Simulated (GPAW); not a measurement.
# MoP (P-6m2) in GPAW: further runs

One crystal, MoP, is run at these levels: vdW-DF-cx, PBE+D3(BJ); tasks: electron localisation function, relaxation of cell and atoms.

Everything below comes from runs of GPAW 26.7.0. Logs are shortened: lines on timing, memory, paths and dates and some standing lists are left out, and cuts for length are marked. The log counts tension as positive stress, the text compression.

### 1 The crystal as given

Symmetry: P-6m2, No. 187, hexagonal system. Conventional cell: a = 3.223 Å, b = 3.223 Å, c = 3.191 Å, α = 90.00°, β = 90.00°, γ = 120.00°. Mo (site symmetry -6m2) is surrounded by 6 P at 2.45 Å. P (site symmetry -6m2) is surrounded by 6 Mo at 2.45 Å.

### 2 Electron localisation function, vdW-DF-cx

run.py

```python
from ase.dft.bandgap import bandgap
from ase.io import read, write
from ase.units import Bohr
from gpaw import GPAW, PW
from gpaw.elf import elf_from_dft_calculation

atoms = read('MoP.xyz')

calc = GPAW(mode=PW(510),
            xc={'name': 'vdW-DF-cx', 'backend': 'libvdwxc'},
            kpts={'size': (5, 5, 4), 'gamma': True},
            occupations={'name': 'fermi-dirac', 'width': 0.01},
            setups={'Mo': '6'},
            nbands=-11,
            convergence={'density': 1e-05, 'energy': 1e-05},
            maxiter=150,
            txt='gpaw.txt')
atoms.calc = calc
energy = atoms.get_potential_energy()
forces = atoms.get_forces()
calc.write('gs.gpw')
write('result.traj', atoms)
print(f'Energy: {energy:.6f} eV')
print('Forces (eV/A):')
print(forces.round(4))
print('Fermi level:', round(calc.get_fermi_level(), 4), 'eV')
print(f'Gap: {bandgap(calc)[0]:.4f} eV, direct: {bandgap(calc, direct=True)[0]:.4f} eV')

# fields on the real-space grid
write('density.cube', atoms, data=calc.get_pseudo_density() * Bohr**3)
write('potential.cube', atoms, data=calc.get_electrostatic_potential())
write('elf.cube', atoms, data=elf_from_dft_calculation(calc).data)
```

MoP.xyz

```xyz
2
Lattice="3.2230000000 0.0000000000 0.0000000000 -1.6115000000 2.7911998764 0.0000000000 0.0000000000 0.0000000000 3.1910000000" Properties=species:S:1:pos:R:3 pbc="T T T"
Mo     0.0000000000      0.0000000000      0.0000000000
P     -0.0000000002      1.8607999177      1.5955000000
```

Potentials or basis: GPAW PAW data sets (gpaw-data 1.2.1), other valence, pw.

The run is started by

```console
$ OMP_NUM_THREADS=1 python run.py
```

gpaw.txt:

```text
__  _  _
 | _ |_)|_||  |
 |__||  | ||/\| - 26.7.0

Input parameters:
  mode=PW(ecut=510.0),
  convergence={'density': 1e-05, 'energy': 1e-05},
  kpts=MonkhorstPack(size=(5, 5, 4), gamma=True),
  maxiter=150,
  nbands=-11,
  occupations=Occupations(name='fermi-dirac', width=0.01),
  setups={'Mo': '6'},
  xc=XC(name='vdW-DF-cx', backend='libvdwxc')

Diagonalizing LCAO Hamiltonian
Converting LCAO to pw mode

         P

       Mo

Atoms  # Å, Bohr magnetons
|   | symbol |         x |        y |        z |    initial magnetic moments |
|---|--------|-----------|----------|----------|-----------------------------|
| 0 |     Mo |  0.000000 | 0.000000 | 0.000000 | ( 0.0000,  0.0000,  0.0000) |
| 1 |      P | -0.000000 | 1.860800 | 1.595500 | ( 0.0000,  0.0000,  0.0000) |

Unit cell  # Å
| periodic |         x |        y |        z |  lengths |     angles |
|----------|-----------|----------|----------|----------|------------|
|      yes |  3.223000 | 0.000000 | 0.000000 | 3.223000 |  90.000000 |
|      yes | -1.611500 | 2.791200 | 0.000000 | 3.223000 |  90.000000 |
|      yes |  0.000000 | 0.000000 | 3.191000 | 3.191000 | 120.000000 |

Number of symmetries: 12
Symmetry operations  # r_c * U_cc + t_c -> r_c
|    | kind |            matrix            |
|----|------|------------------------------|
|  0 |  σ   |  1, 1, 0,  0,-1, 0,  0, 0, 1 |
|  1 |  C2  |  1, 1, 0,  0,-1, 0,  0, 0,-1 |
|  2 |  E   |  1, 0, 0,  0, 1, 0,  0, 0, 1 |
|  3 |  σ   |  1, 0, 0,  0, 1, 0,  0, 0,-1 |
|  4 |  C3  |  0, 1, 0, -1,-1, 0,  0, 0, 1 |
|  5 |  S3  |  0, 1, 0, -1,-1, 0,  0, 0,-1 |
|  6 |  σ   |  0,-1, 0, -1, 0, 0,  0, 0, 1 |
|  7 |  C2  |  0,-1, 0, -1, 0, 0,  0, 0,-1 |
|  8 |  σ   | -1, 0, 0,  1, 1, 0,  0, 0, 1 |
|  9 |  C2  | -1, 0, 0,  1, 1, 0,  0, 0,-1 |
| 10 |  C3  | -1,-1, 0,  1, 0, 0,  0, 0, 1 |
| 11 |  S3  | -1,-1, 0,  1, 0, 0,  0, 0,-1 |

BZ-sampling:
  Number of BZ points: 100
  Number of IBZ points: 15

  Monkhorst-Pack size: [5, 5, 4]
  Monkhorst-Pack shift: [0.0, 0.0, 0.125]

K-points  # in reciprocal-cell coordinates
|     |                                coordinates |     weight |
|-----|--------------------------------------------|------------|
|   0 | (  0.00000000,   0.00000000,   0.00000000) | 0.01000000 |
|   1 | (  0.00000000,   0.00000000,   0.25000000) | 0.02000000 |
|   2 | (  0.00000000,   0.00000000,   0.50000000) | 0.01000000 |
|   3 | (  0.20000000,   0.00000000,   0.00000000) | 0.06000000 |
|   4 | (  0.20000000,   0.00000000,   0.25000000) | 0.12000000 |
|   5 | (  0.20000000,   0.00000000,   0.50000000) | 0.06000000 |
|   6 | (  0.40000000,  -0.20000000,   0.00000000) | 0.06000000 |
|   7 | (  0.40000000,  -0.20000000,   0.25000000) | 0.12000000 |
|   8 | (  0.40000000,  -0.20000000,   0.50000000) | 0.06000000 |
|   9 | (  0.40000000,   0.00000000,   0.00000000) | 0.06000000 |
| ... |                                            |            |
|  14 | (  0.40000000,   0.40000000,   0.50000000) | 0.06000000 |

Plane wave coefficients: 761
Cutoff: 510.0 eV

Spin-components: 1 (collinear spins)
Bands:           16
Projectors:      11
Spin-degeneracy: 2
Datatype:        complex128

Parallelization:
  kpt:    1
  domain: 1
  band:   1

Density:
  Valence electrons: 11.0
  Components: 1
  Grid points: [18 18 18]
  Charge: 0.0  # |e|

Potential:
  Grid points: [18 18 18]

species:
  Mo:
    name:    Molybdenum
    Z:       42.0
    valence: 6
    core:    36
    charge:  0.0  # [|e|]
    compensation charges:
      type: gauss
      rc: 0.42  # [Å]
      lmax: 2
    cutoffs:
      filter: 2.62  # [Å]
      core: 3.48  # [Å]
    projectors
    | kind |    occ | energy [eV] | rcut [Å] |
    |------|--------|-------------|----------|
    |   5s |  1.000 |      -4.084 |    1.482 |
    |   5p |  0.000 |      -1.044 |    1.482 |
    |   4d |  5.000 |      -3.754 |    1.323 |
    |    s |        |      23.128 |    1.482 |
    |    p |        |      26.167 |    1.482 |
    |    d |        |      23.458 |    1.323 |

    Using partial waves for Mo as LCAO basis

  P:
    name:    Phosphorus
    Z:       15.0
    valence: 5
    core:    10
    charge:  0.0  # [|e|]
    compensation charges:
      type: gauss
      rc: 0.30  # [Å]
      lmax: 2
    cutoffs:
      filter: 1.69  # [Å]
      core: 1.81  # [Å]
    projectors
    | kind |    occ | energy [eV] | rcut [Å] |
    |------|--------|-------------|----------|
    |   3s |  2.000 |     -13.968 |    0.953 |
    |   3p |  3.000 |      -5.506 |    0.953 |
    |    s |        |      13.244 |    0.953 |
    |    p |        |      21.705 |    0.953 |
    |    d |        |       0.000 |    0.953 |

    Using partial waves for P as LCAO basis

Reference energy: -119436.986301  # eV

eigensolver:
  PPCG
  Converge bands: occupied
  niter=2

density mixing:
  MSR1-Mixer
  Pratt-step length: 0.05
  Maximum mixing coefficient: 0.75
  Old densities: 10
  SVD Regularization: 0.005
  Good broyden scale: 1.0
  Trust region scale: 1.0
  Backstep threshold: 4.0
  History deletion threshold: 6.0
  Fourier metric: weight=20.0, sigma=0.015

occupation numbers:
  Fermi-Dirac:
    width: 0.0100  # eV

poisson solver:
  ecut: 4080.0  # eV

xc functional:
  name: vdW-DF-cx with libvdwxc
  Mode: serial
  Semilocal: GGA_X_LV_RPW86+LDA_C_PW with 2 nearest neighbor stencil
  Local blocksize: 36 x 36 x 36
  PAW datasets: PBE

convergence criteria:
- Maximum integral of absolute [dens]ity change: 1e-05 electrons / valence electron
- Maximum [total energy] change in last 3 cyles: 1e-05 eV / valence electron
- Maximum integral of absolute [eigenst]ate change: 4e-08 eV^2 / valence electron
maximum number of iterations: 150

SCF iterations
|iter     | |      energy | eigst |  dens |
|---------|-|-------------|-------|-------|
|iter:   1| |   27.395483 | +0.54 |       |
|iter:   2| |   27.659513 | -1.87 | -0.77 |
|iter:   3| |   28.392110 | -1.58 | -0.83 |
|iter:   4| |   28.405538 | -2.53 | -1.47 |
|iter:   5| |   28.405773 | -2.74 | -1.73 |
|iter:   6| |   28.405302 | -4.08 | -2.35 |
|iter:   7| |   28.405247 | -4.79 | -3.07 |
|iter:   8| |   28.405245c| -5.67 | -3.84 |
|iter:   9| |   28.405245c| -6.34 | -4.40 |
|iter:  10| |   28.405245c| -6.92 | -4.86 |
|iter:  11| |   28.405245c| -7.39 | -5.42c|
|iter:  12| |   28.405245c| -7.88c| -5.59c|

Converged in 12 steps
Energy contributions relative to reference atoms: (reference = -119436.986301)

Energy contributions:
  Kinetic:           5.670594
  Coulomb:          -8.779557
  Zero:              0.322785
  External:          0.000000
  Xc:               31.192147
  Entropy:          -0.001448
  Spinorbit:         0.000000
  ----------------------------
  Free energy:      28.404521
  Extrapolated:     28.405245

dipole moment: (-6.491682, -6.927329, -9.153293)  # |e|*Ang

Fermi level: 11.647
Eigenvalues  # (at kpt = [0.000, 0.000, 0.000])
| band index |      eig [eV] | occ [0-2] |
|------------|---------------|-----------|
|          0 |        -2.293 |     2.000 |
|          1 |         7.454 |     2.000 |
|          2 |         8.275 |     2.000 |
|          3 |         8.275 |     2.000 |
|          4 |        10.962 |     2.000 |
|          5 |        11.862 |     0.000 |
|          6 |        11.862 |     0.000 |
|          7 |        15.807 |     0.000 |
|          8 |        15.807 |     0.000 |
|          9 |        17.411 |     0.000 |
|         10 |        20.642 |     0.000 |
|         11 |        20.642 |     0.000 |
|         12 |        20.656 |     0.000 |
|        ... |               |           |
|         15 |        29.187 |     0.000 |

No gap
No difference between direct/indirect transitions

Forces  # eV/Ang
|       x |       y |       z |
|---------|---------|---------|
| 0.00000 | 0.00000 | 0.00000 |  # Mo   0
| 0.00000 | 0.00000 | 0.00000 |  # P    1

# Writing to gs.gpw (mode='')
```

Run time: 5.6 s. Hardware: 1 thread of Arm Neoverse V2, shared host; peak memory 0.14 GiB.

What came out:

| Item | Value |
| --- | --- |
| Free energy | 28.4045 eV |
| Band gap on the k mesh | none (metal or under the smearing width) |

Caveat: the k mesh is coarse (spacing up to 0.49 Å⁻¹), so the values aren't converged; the PAW data sets were made with another functional, which shifts forces and pressure a little.

### 3 Relaxation of cell and atoms, PBE+D3(BJ)

run.py

```python
from ase import Atoms
from ase.calculators.mixing import SumCalculator
from ase.filters import FrechetCellFilter
from ase.io import write
from ase.optimize import FIRE
from dftd3.ase import DFTD3
from gpaw import GPAW, PW

atoms = Atoms(['Mo', 'P'],
              cell=[[3.223, 0.0, 0.0],
                    [-1.6115, 2.7911998764, 0.0],
                    [0.0, 0.0, 3.191]],
              scaled_positions=[[0.0, 0.0, 0.0],
                                [0.3333333333, 0.6666666667, 0.5]],
              pbc=True)

calc = GPAW(mode=PW(600),
            xc='PBE',
            kpts={'size': (7, 7, 6), 'gamma': True},
            occupations={'name': 'fermi-dirac', 'width': 0.05},
            nbands=20,
            convergence={'density': 1e-05, 'energy': 1e-05},
            maxiter=150,
            txt='gpaw.txt')
atoms.calc = SumCalculator([calc, DFTD3(method='pbe', damping='d3bj')])
opt = FIRE(FrechetCellFilter(atoms), trajectory='relax.traj', logfile='-')
done = opt.run(fmax=0.05, steps=60)
calc.write('gs.gpw')
write('result.traj', atoms)
print('Converged:', done)
print('Cell:', atoms.cell.cellpar().round(4))
print('Volume:', round(atoms.get_volume(), 4))
print(atoms.get_scaled_positions().round(5))
```

Potentials or basis: GPAW PAW data sets (gpaw-data 1.2.1), pw.

The run is started by

```console
$ OMP_NUM_THREADS=1 python run.py
```

Wall time 60 s (1 thread of Arm Neoverse V2, shared host); peak memory 0.22 GiB.

Results (log left out):

```
Free energy                            : -19.2389 eV
Relaxed volume                         : 14.10 Å³/atom
Relaxed cell                           : a = 3.205 Å, b = 3.205 Å, c = 3.169 Å, α = 90.00°, β = 90.00°, γ = 120.00°
Space group after relaxing (to 0.05 Å) : P-6m2 (No. 187)
Energy gained by relaxing              : 3.4 meV/atom
Ionic steps                            : 9
Pressure after relaxing                : 0.0 GPa
Band gap on the k mesh                 : none (metal or under the smearing width)
Dispersion energy per atom             : -0.640 eV
```

The path:
| step | energy change (eV) | largest force (eV/Å) | pressure (GPa) | volume (Å³) |
| --- | --- | --- | --- | --- |
| 1 | 0.0000 | 0.0000 | -4.22 | 28.71 |
| 2 | -0.0037 | 0.0000 | -2.93 | 28.54 |
| 3 | -0.0067 | 0.0000 | -0.67 | 28.27 |
| 4 | -0.0055 | 0.0000 | 1.91 | 27.98 |
| 5 | -0.0057 | 0.0000 | 1.76 | 27.99 |
| 6 | -0.0061 | 0.0000 | 1.45 | 28.03 |
| 7 | -0.0065 | 0.0000 | 1.03 | 28.08 |
| 8 | -0.0068 | 0.0000 | 0.53 | 28.13 |
| 9 | -0.0069 | 0.0000 | -0.01 | 28.19 |

Final structure:
```
CELL_PARAMETERS angstrom
3.20529 0.00000 0.00000
-1.60265 2.77586 0.00000
0.00000 0.00000 3.16873
ATOMIC_POSITIONS crystal
Mo 0.00000 0.00000 0.00000
P 0.33333 0.66667 0.50000
```

Levels at points of the mesh, in eV from the Fermi level:
```csv
k point,band 7,band 8,band 9,band 10,band 11,band 12,band 13,band 14
"(0.00, 0.00, 0.00)",-3.26,-3.26,-0.59,0.38,0.38,4.30,4.30,5.73
"(0.00, 0.00, 0.50)",-2.67,-2.67,-1.62,-1.62,1.45,3.05,3.05,8.08
```

Caveat: the real-space grid changes only in steps as the cell moves; pairwise dispersion overbinds metals, which lowers pressure and volume.
